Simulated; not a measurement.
Runs of the program on CuPt. Symmetry: R-3m, No. 166, trigonal system. Conventional cell: a = 2.725 Å, b = 2.725 Å, c = 12.733 Å, α = 90.00°, β = 90.00°, γ = 120.00°. Pt (site symmetry -3m) is surrounded by 6 Cu at 2.64 Å and 6 Pt at 2.72 Å. Cu (site symmetry -3m) has 6 Pt at 2.64 Å and 6 Cu at 2.72 Å as nearest neighbours. The cell comes from a database or a generator and needn't be the stable form of this composition.

```tsv
task	level	potentials or basis	cutoff (eV)	basis error allowed	pressure (GPa)	V0 of scaled cells (Å³/atom)	B0 (GPa)
band structure	PBEsol	all-electron LAPW, scalar-relativistic	288	0.001 eV/atom	-3.9	-	-
equation of state	LDA	all-electron LAPW, scalar-relativistic	-	0.001 eV/atom	-	13.07	249
band structure	LDA	all-electron LAPW, scalar-relativistic	288	0.001 eV/atom	-9.6	-	-
band structure	PBEsol	all-electron PAW datasets made for the crystal	300	-	-3.9	-	-
band structure	PBEsol	all-electron LAPW, non-relativistic	287	0.001 eV/atom	(a)	-	-
equation of state	PBEsol	all-electron LAPW, scalar-relativistic	-	0.001 eV/atom	-	13.40	(b)
band structure	PBEsol	all-electron LAPW, inner shells corrected to Dirac's equation	288	0.001 eV/atom	-3.8	-	-
```

Alike in all rows: no spin polarisation; cell as given; k mesh 11 × 11 × 11; smearing fermi-dirac 0.05 eV.

Question: Estimate the missing entries.

Answer: (a) 17.1; (b) 229.

Caveats: the cell was scaled at fixed shape and fractional positions, which overstates the stiffness of a crystal with free parameters, most of all of layers and chains (some runs); relativity is left out, which matters for the heavier elements (some runs).

Not every run made on this cell is shown here.

Wall-clock times with 2 atoms in the input: PBEsol band structure (4 runs), 23 to 63 s each; LDA band structure, 62 s; PBEsol equation of state, 6.9 min; LDA equation of state, 6.9 min. They ran on one thread of Arm Neoverse V2 or Intel Xeon at 2.7 GHz. This isn't a like-for-like benchmark. The hosts were shared with other jobs. The program was a development build.
